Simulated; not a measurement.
How much does the functional matter for the cell of HfSi?

The starting cell is an entry of the Crystallography Open Database (1969):

```xyz
8
Lattice="6.8890 0.0000 0.0000 0.0000 3.7720 0.0000 0.0000 0.0000 5.2230" Properties=species:S:1:pos:R:3 pbc="T T T"
Hf    1.2262    0.9430    0.6477
Hf    2.2183    2.8290    3.2592
Hf    4.6707    0.9430    1.9638
Hf    5.6628    2.8290    4.5753
Si    0.2756    0.9430    3.2905
Si    3.1689    2.8290    0.6790
Si    3.7201    0.9430    4.5440
Si    6.6134    2.8290    1.9325
```

Atoms and cell were relaxed at zero pressure with plane-wave PAW DFT (one set of PAW datasets, made under PBE, for all functionals; 420 eV, r2SCAN 500 eV; 4×8×6 Γ-centred mesh, fermi-dirac occupations of width 0.100 eV; no spin polarisation, no spin-orbit coupling, no dispersion correction), keeping the symmetry (Pnma, No. 62).

Four functionals were used, LDA, PBEsol, PBE and r2SCAN. Their relaxed conventional cells, unnamed:

```json
{"run": "A", "a (Å)": "6.770", "b (Å)": "3.726", "c (Å)": "5.166", "volume (Å³/atom)": "16.29"}
{"run": "B", "a (Å)": "6.823", "b (Å)": "3.757", "c (Å)": "5.205", "volume (Å³/atom)": "16.68"}
{"run": "C", "a (Å)": "6.866", "b (Å)": "3.772", "c (Å)": "5.228", "volume (Å³/atom)": "16.92"}
{"run": "D", "a (Å)": "6.899", "b (Å)": "3.792", "c (Å)": "5.250", "volume (Å³/atom)": "17.17"}
```

Task: Which run is LDA's and which PBE's?

Result: A is LDA, which overbinds and gives the smallest cell, and D is PBE, as a rule the largest. Of the two between, B is PBEsol and C is r2SCAN, an order that varies from crystal to crystal.

Caveats: each relaxation keeps the start's symmetry, so a distorted cell may lie lower; computed cells are at 0 K with fixed nuclei.

Cost: 5 timed runs behind this (inputs of 8 atoms) needed 85 s to 2.9 min of wall time each (median 89 s), on 2 threads of Intel Xeon Platinum 8488C (Sapphire Rapids). Launch command: `dft run input.yaml --threads 2 --pin off --max-ram 5632MiB --backend cpu --events-out ev --progress --plain --runs-dir out`. The hosts were shared, and the program was a development build.
